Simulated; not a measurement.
# YCo5 (P6/mmm): further runs

One crystal, YCo5, is run at these levels: PBE; tasks: single point.

Program: an electronic-structure code. These are calculated values, not measurements. Logs are shortened: lines on timing, memory, paths and dates and some standing lists are left out, and cuts for length are marked.

### 1 The crystal as given

Symmetry: P6/mmm, No. 191, hexagonal system. The conventional cell has a = 4.942 Å, b = 4.942 Å, c = 3.976 Å, α = 90.00°, β = 90.00°, γ = 120.00°. Y (site symmetry 6/mmm) has 18 Co at 2.85 to 3.17 Å as nearest neighbours. Co (site symmetry mmm) is surrounded by 8 Co at 2.45 to 2.47 Å. Co (site symmetry -6m2) is surrounded by 6 Co at 2.45 Å.

### 2 Single point, PBE, collinear spin, ferromagnetic start

input.yaml reads:

```yaml
crystal:
  lattice:
    - [4.942, 0.0, 0.0]
    - [-2.471, 4.2798975455, 0.0]
    - [0.0, 0.0, 3.976]
  atoms:
    - { symbol: "Y", position: [0.0, 0.0, 0.0] }
    - { symbol: Co, position: [0.0, 0.5, 0.5], spin: 2.5 }
    - { symbol: Co, position: [0.5, 0.5, 0.5], spin: 2.5 }
    - { symbol: Co, position: [0.5, 0.0, 0.5], spin: 2.5 }
    - { symbol: Co, position: [0.6666666667, 0.3333333333, 0.0], spin: 2.5 }
    - { symbol: Co, position: [0.3333333333, 0.6666666667, 0.0], spin: 2.5 }
hamiltonian:
  xc: pbe
  pseudopotentials: { kind: paw }
magnetization:
  spin_polarized: true
  initial_magnetization: 12.5
  spin_locking: { lock_magnetization: hard }
kpoints:
  mp_grid: { grid: [5, 5, 6] }
scf:
  occupations: { method: fermi_dirac, width: 0.05 }
  lower_state_search: "off"
output:
  forces: true
  stress: true
  eigenvalues: true
```

Potentials or basis: built-in PAW.

The run is started by

```console
$ dft run input.yaml --threads 2 --pin off --max-ram 5632MiB --backend cpu --events-out ev --progress --plain --runs-dir out
```

Output:

```text
Warning: output.stress: scf.convergence.dr2_threshold = 1e-7 eV (the SCF's general default) is looser than the 6e-10 eV advised for a printed stress (1e-10 eV for each atom of the cell: 6). What an SCF threshold leaves in a stress goes as its square root, and in the free energy as the threshold itself, and one threshold admits the most on a small cell: of the crystals measured, under no hybrid functional and no lock of the moments, on runs that ended without the residual-converged pass, on stresses that held no estimate of that error, the worst erred by over 100 MPa in a component at 1e-7 eV an atom and by under 5 at 1e-10. Set scf.convergence.dr2_threshold to 6e-10 eV or tighter. The threshold is an SCF's pass mark: one that does not reach it within its budget of iterations ends unconverged, or closes short of it on a stop that the run arms, and scf.convergence.dr2_threshold's page says what that costs each kind of run
Warning: RAYON_NUM_THREADS=2 ignored (pool sized by the plan → 2); use --threads N
Engine: dft, aarch64-unknown-linux-gnu
Pseudopotentials: kind: paw
Pseudopotential: Y, paw, valence charge 11, recommended cutoff 420 eV (normal), Y.paw
Pseudopotential: Co, paw, valence charge 17, recommended cutoff 420 eV (normal), Co.paw
Functional definition: PBE
  parameter kappa = 0.804
  parameter beta = 0.06672455060314922
  exchange = pbe_x(kappa = kappa, mu = beta*pi^2/3)
  correlation = pbe_c(beta = beta)
Crystal: 6 atoms, lattice volume = 84.097 Å³
Basis set: ecut = 420 eV, 1675 PW (Γ), exchange–correlation on 72×72×54 points (8 copies of the dense FFT grid, shifted against one another)
Bands: 66, of which v1, the nominal top of the filled ones, is band 48 counted from 1 (47 counted from 0)
Symmetry: 24 space group operations
Space group: P6/mmm (ITA 191), of the structure as read, at distance tolerance 4.4e-5 Å
Magnetic group: BNS 191.233 (UNI 1463), of the structure as read, at distance tolerance 4.4e-5 Å
k-points: 20 of 150
Non-local potential: Y, projectors of the file, l = 0: 3, l = 1: 2, l = 2: 2, l = 3: 1
Non-local potential: Co, projectors of the file, l = 0: 3, l = 1: 2, l = 2: 3, l = 3: 1
PAW form: soft (Blöchl's): semilocal exchange-correlation on the pseudo side does not see the compensation charge
PAW one-centre angular grid: Y, 590 points (default); XC on 64 Gauss nodes
PAW one-centre angular grid: Co, 590 points (default); XC on 64 Gauss nodes
[... 32 lines left out ...]
E sigma→0 (E₀):  -29477.318352 eV
Entropy (-TS):   -0.055833 eV (-9.306 meV/atom)
Fermi energy:    16.068883 (↑ 17.034341, ↓ 15.103424) eV
--- Per-component energies (eV) ---
  E_band       = -1566.828190
  E_kinetic    = 2567.211325
  E_local      = -17771.135036  (includes V_loc(G=0)·N_el)
  E_nonlocal   = 2311.402274
  E_hartree    = 7516.235489
  E_xc         = -968.705219
  E_vxc        = -1225.336037  (∫ρ·V_xc dr)
  E_paw        = -10393.681274  (= ΣΔE_a)
  E_vpaw       = -2481.444876  (= ΣTr[D̂ρ^β])
  E_aug_tail   = 0.000461  (compensation charges beyond the density's cutoff)
  E_ewald      = -12738.618455
  E_smearing   = -0.055833  (= −TS)
  E_closure    = -0.000000  (closes the sum)
  Σ components = -29477.346269   (vs F -29477.346269, Δ=0.00e0)
--- Forces (eV/Å), atoms counted from 1 ---
  atom   1  Y      0.00000000     0.00000000     0.00000000
  atom   2  Co     0.00000000     0.00000000     0.00000000
  atom   3  Co     0.00000000    -0.00000000     0.00000000
  atom   4  Co     0.00000000     0.00000000     0.00000000
  atom   5  Co     0.00000000     0.00000000     0.00000000
  atom   6  Co    -0.00000000    -0.00000000     0.00000000
  max |Σ_I F_I| component: 2.31e-18 eV/Å
--- Stress (GPa, compression-positive) ---
       10.126044       0.000000       0.000000
       -0.000000      10.126044       0.000000
        0.000000       0.000000       7.443939
  P = ⅓ Tr σ = 9.2320 GPa (92.320 kbar)
--- Band table (eV; the first three rows and the last of 40) ---
  k-point 0 ↑: bands = ["-81.3767", "-81.3426", "-81.3250", "-81.3250", "-81.3234", "-44.7789", "-44.7001", "-44.6538", "-44.6538", "-44.6031", "-44.6031", "-44.5582", "-44.5558", "-44.5558", "-44.5165", "-44.5165", "-44.5022", "-44.5022", "-44.4745", "-44.4038", "-25.6712", "-5.8409", "-5.8409", "-5.6922", "7.3460", "9.9302", "11.0427", "11.0427", "11.1985", "11.1985", "11.2137", "11.3285", "11.3438", "11.3438", "11.7461", "12.1881", "12.1881", "12.3857", "12.3857", "12.7547", "12.8186", "12.8186", "13.0589", "13.1253", "13.1253", "13.3912", "13.3912", "14.2658", "14.2658", "14.2679", "15.9493", "16.3010", "16.3010", "16.6362", "17.3868", "17.6567", "17.6567", "19.9030", "19.9030", "22.9945", "23.6927", "23.6927", "25.5939", "25.5939", "26.1115", "26.4560"]
  k-point 1 ↑: bands = ["-81.3732", "-81.3426", "-81.3269", "-81.3249", "-81.3249", "-44.7948", "-44.6806", "-44.6483", "-44.6483", "-44.6208", "-44.6208", "-44.5599", "-44.5599", "-44.5421", "-44.5036", "-44.5036", "-44.4988", "-44.4988", "-44.4745", "-44.4238", "-25.6696", "-5.8384", "-5.8384", "-5.7271", "7.6461", "10.0175", "10.7180", "11.0558", "11.0558", "11.1419", "11.1419", "11.4042", "11.4311", "11.4311", "12.2411", "12.2411", "12.3199", "12.3199", "12.4150", "12.6342", "13.0376", "13.0376", "13.0493", "13.1384", "13.1384", "13.4854", "13.4854", "13.9844", "13.9844", "14.2679", "15.1107", "15.9617", "16.1561", "16.1561", "17.1940", "17.1940", "18.3152", "20.6838", "20.6838", "23.1814", "23.1814", "23.9614", "24.0991", "25.1333", "25.1333", "26.3732"]
  k-point 2 ↑: bands = ["-81.3637", "-81.3425", "-81.3364", "-81.3249", "-81.3249", "-44.8216", "-44.6459", "-44.6459", "-44.6349", "-44.6349", "-44.6273", "-44.5708", "-44.5708", "-44.5149", "-44.5061", "-44.5061", "-44.4782", "-44.4745", "-44.4736", "-44.4736", "-25.6663", "-5.8332", "-5.8332", "-5.7959", "8.4730", "10.1581", "10.2802", "10.8519", "10.8519", "11.3586", "11.3586", "11.4905", "11.6609", "11.6609", "12.1826", "12.1826", "12.3405", "12.3405", "12.3707", "13.0302", "13.1835", "13.1835", "13.2000", "13.2000", "13.2316", "13.2487", "13.4920", "13.4920", "13.8752", "13.8752", "14.2681", "15.7411", "15.7411", "15.9926", "16.5825", "16.5825", "19.6496", "22.1133", "22.1133", "22.1789", "22.2591", "22.2591", "24.0470", "24.8501", "24.8501", "25.8906"]
  k-point 19 ↓: bands = ["-78.7283", "-78.7274", "-78.6507", "-78.6444", "-78.6322", "-42.1231", "-42.1027", "-42.0786", "-42.0772", "-42.0633", "-42.0248", "-41.9489", "-41.9242", "-41.9209", "-41.9020", "-41.9016", "-41.8878", "-41.8869", "-41.8661", "-41.8641", "-25.4929", "-5.6375", "-5.6253", "-5.5841", "11.1302", "11.7613", "11.8263", "11.9476", "12.5448", "12.7969", "13.3768", "13.4365", "13.5318", "13.6748", "13.6994", "14.0306", "14.1036", "14.2551", "14.2715", "14.4989", "14.5389", "14.5905", "15.1294", "15.4000", "15.4754", "15.5032", "15.7003", "15.7828", "16.0019", "16.0207", "16.3876", "16.6498", "16.8805", "17.5488", "17.9350", "19.5762", "20.0156", "20.2676", "21.1447", "21.7669", "24.9669", "25.6522", "25.7282", "26.6552", "27.5418", "27.7047"]
```

Run time: 11 s. Hardware: 2 threads of Arm Neoverse V1, shared host; peak memory 0.47 GiB.

What came out:

| Quantity | Value |
| --- | --- |
| Free energy | -29477.3463 eV |
| Pressure | 9.2 GPa |
| Net moment | 12.50 μB per cell |
| Absolute moment | 12.51 μB per cell |
| Site moments | Y +0.25; Co +2.30, +2.25 μB |

Stress tensor (GPa, compression positive):
```
10.13  0.00  0.00
 0.00 10.13  0.00
 0.00  0.00  7.44
```

Caveat: the total moment is fixed, so each spin has its own Fermi level; the thresholds are loose for stress.

### 3 Single point, PBE, collinear spin, ferromagnetic start

input.yaml reads:

```yaml
crystal:
  lattice:
    - [4.942, 0.0, 0.0]
    - [-2.471, 4.2798975455, 0.0]
    - [0.0, 0.0, 3.976]
  atoms:
    - { symbol: "Y", position: [0.0, 0.0, 0.0] }
    - { symbol: Co, position: [0.0, 0.5, 0.5], spin: 3.0 }
    - { symbol: Co, position: [0.5, 0.5, 0.5], spin: 3.0 }
    - { symbol: Co, position: [0.5, 0.0, 0.5], spin: 3.0 }
    - { symbol: Co, position: [0.6666666667, 0.3333333333, 0.0], spin: 3.0 }
    - { symbol: Co, position: [0.3333333333, 0.6666666667, 0.0], spin: 3.0 }
hamiltonian:
  xc: pbe
  pseudopotentials: { kind: paw }
magnetization:
  spin_polarized: true
  initial_magnetization: 15.0
  spin_locking: { lock_magnetization: hard }
kpoints:
  mp_grid: { grid: [5, 5, 6] }
scf:
  occupations: { method: fermi_dirac, width: 0.05 }
  lower_state_search: "off"
output:
  forces: true
  stress: true
  eigenvalues: true
```

Potentials or basis: built-in PAW.

The run is started by

```console
$ dft run input.yaml --threads 2 --pin off --max-ram 5632MiB --backend cpu --events-out ev --progress --plain --runs-dir out
```

Wall time 12 s (2 threads of Arm Neoverse V1, shared host); peak memory 0.48 GiB.

Results (log left out):

* Free energy: -29473.9669 eV
* Pressure: 16.6 GPa
* Net moment: 15.00 μB per cell
* Absolute moment: 15.00 μB per cell
* Site moments: Y +0.52; Co +2.56, +2.51 μB

Stress tensor (GPa, compression positive):
```
18.49  0.00  0.00
 0.00 18.49  0.00
 0.00  0.00 12.92
```

Caveat: the total moment is fixed, so each spin has its own Fermi level; the thresholds are loose for stress.

### 4 Single point, PBE, collinear spin, ferromagnetic start

input.yaml reads:

```yaml
crystal:
  lattice:
    - [4.942, 0.0, 0.0]
    - [-2.471, 4.2798975455, 0.0]
    - [0.0, 0.0, 3.976]
  atoms:
    - { symbol: "Y", position: [0.0, 0.0, 0.0] }
    - { symbol: Co, position: [0.0, 0.5, 0.5], spin: 4.0 }
    - { symbol: Co, position: [0.5, 0.5, 0.5], spin: 4.0 }
    - { symbol: Co, position: [0.5, 0.0, 0.5], spin: 4.0 }
    - { symbol: Co, position: [0.6666666667, 0.3333333333, 0.0], spin: 4.0 }
    - { symbol: Co, position: [0.3333333333, 0.6666666667, 0.0], spin: 4.0 }
hamiltonian:
  xc: pbe
  pseudopotentials: { kind: paw }
magnetization:
  spin_polarized: true
  initial_magnetization: 20.0
  spin_locking: { lock_magnetization: hard }
kpoints:
  mp_grid: { grid: [5, 5, 6] }
scf:
  occupations: { method: fermi_dirac, width: 0.05 }
  lower_state_search: "off"
output:
  forces: true
  stress: true
  eigenvalues: true
```

The run is started by

```console
$ dft run input.yaml --threads 2 --pin off --max-ram 5632MiB --backend cpu --events-out ev --progress --plain --runs-dir out
```

It took 13 s on 2 threads of Arm Neoverse V1, shared host; peak memory 0.49 GiB.

It converged, with:

```
Free energy     : -29460.6901 eV
Pressure        : 39.4 GPa
Net moment      : 20.00 μB per cell
Absolute moment : 20.00 μB per cell
Site moments    : Y +1.17; Co +3.00, +3.06 μB
```

Stress tensor (GPa, compression positive):
```
41.89  0.00  0.00
 0.00 41.89  0.00
 0.00  0.00 34.33
```

Caveat: the pressure on the cell as given is tens of GPa; the total moment is fixed, so each spin has its own Fermi level; the thresholds are loose for stress.

### 5 The runs side by side

```tsv
fixed moment (μB)	pressure (GPa)	moment (μB)
12.5	9.2	12.50
15.0	16.6	15.00
20.0	39.4	20.00
```

Alike in all rows: task single point; level PBE; potentials or basis built-in PAW; spin collinear, ferromagnetic start; cell as given; k mesh 5 × 5 × 6; cutoff (eV) 420; smearing fermi-dirac 0.05 eV.

Caveats: the total moment is fixed, so each spin has its own Fermi level; the thresholds are loose for stress; the pressure on the cell as given is tens of GPa (some runs).

Total energies depend on the potentials used, so only differences within one code and one set of settings carry meaning.
